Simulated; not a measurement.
# Be5Au (F-43m): electronic heat capacity and spin susceptibility from the density of states

The calculation used DFT PBE, scalar-relativistic, plane waves, PAW.

Plane waves to 420 eV, a k mesh through Γ of 10×10×10 on the computed 6-atom cell and Gaussian smearing (0.10 eV); no spin polarisation.

Relaxed cell: F-43m, a = 6.113 Å, b = 6.113 Å, c = 6.113 Å, α = 90.00°, β = 90.00°, γ = 90.00°, 6 atoms in the primitive cell. Whether it is the stable form of this composition wasn't checked.

The density of states at the Fermi level is 1.024 states/eV in the cell of 6 atoms (1 formula unit; both spins, tetrahedra on a 15×15×15 mesh).

Q: What Sommerfeld coefficient and Pauli susceptibility does this give?

A: Per formula unit N(E_F) = 1.024 states/eV. γ = (π²/3) k_B² N(E_F) N_A = 2.357 mJ/(mol K²) per state/eV, so γ = 2.4 mJ/(mol K²), a mole of formula units. χ_P = μ_B² N(E_F) N_A = 3.23×10⁻⁵ emu/mol per state/eV gives 3.3×10⁻⁵ emu/mol. This is the bare band result: a measured γ of the same phase is as a rule larger by a factor 1 + λ from phonons and spin fluctuations, the spin part of χ is larger by the Stoner factor, and a measured χ also holds orbital and core terms. N(E_F) at one energy is sensitive to the mesh where the density of states has sharp peaks.

Spin-orbit coupling is left out, which matters for the bands of heavy elements.

Cost: 1 run of about 2.2 core-minutes, on Arm Neoverse V1 (shared hosts).